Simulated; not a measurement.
Stoichiometric slabs of InP$_{3}$ (R-3m (No. 166)), cut along different planes. They are 9 to 14 Å thick, cut from the relaxed bulk and then relaxed; γ is the mean of both faces, φ the top face's.

```
In P
1.0
     3.71499    2.14485    3.27938
    -3.71499    2.14485    3.27938
     0.00000   -4.28970    3.27938
In P
2 6
Direct
  0.27328 0.27328 0.27328
  0.72672 0.72672 0.72672
  0.79471 0.24119 0.79471
  0.79471 0.79471 0.24119
  0.24119 0.79471 0.79471
  0.20529 0.75881 0.20529
  0.75881 0.20529 0.20529
  0.20529 0.20529 0.75881
```

Method: DFT PBEsol, scalar-relativistic, plane waves, PAW. Cutoff 420 eV, k spacing 0.19 to 0.25 Å⁻¹, dipole correction; spin where the bulk is magnetic.

```csv
slab,cell (Å²),γ as cut (J/m²),γ relaxed (J/m²),φ (eV),bulk gap (eV)
"(012), InP/InP",40.1,1.19,0.97,4.38,0.0
"(110), P/InP",42.2,1.30,1.02,5.09,0.0
```

**Question.** Estimate γ for (101), InP3/InP3 (cell 29.1 Å², bulk gap 0.0 eV).

**Answer.** 0.64 J/m² as cut and 0.50 J/m² relaxed, the lowest of the 3.

**Question.** Which of these faces must appear on a crystal's equilibrium shape?

**Answer.** By Wulff's rule each face lies at a distance from the centre in proportion to its γ, so the lowest, (101), InP3/InP3 at 0.50 J/m², lies nearest and is sure to appear among those computed; areas also depend on angles and on how many equivalent faces there are.

Where a slab's two faces differ, γ is their mean, each face has its own, which moves with the chemical potentials, and such polar cuts usually reconstruct, which these small cells can't show; the order above holds for the means.

Cost: 12 of the runs behind this took 5.8 s to 28 min of wall time each (median 84 s), on 1 to 2 threads of various AMD EPYC and Intel Xeon processors (where recorded). For example: PBEsol cell relaxation (8 atoms), 23 s on 2 threads; PBEsol single point (6 runs, 8 to 24 atoms), 14 s to 4 min each on 2 threads; PBEsol relaxation (3 runs, 24 atoms), 9 to 28 min each on 2 threads. Each time covers all that its run computed. Some hosts were shared with other jobs. The program was a development build.
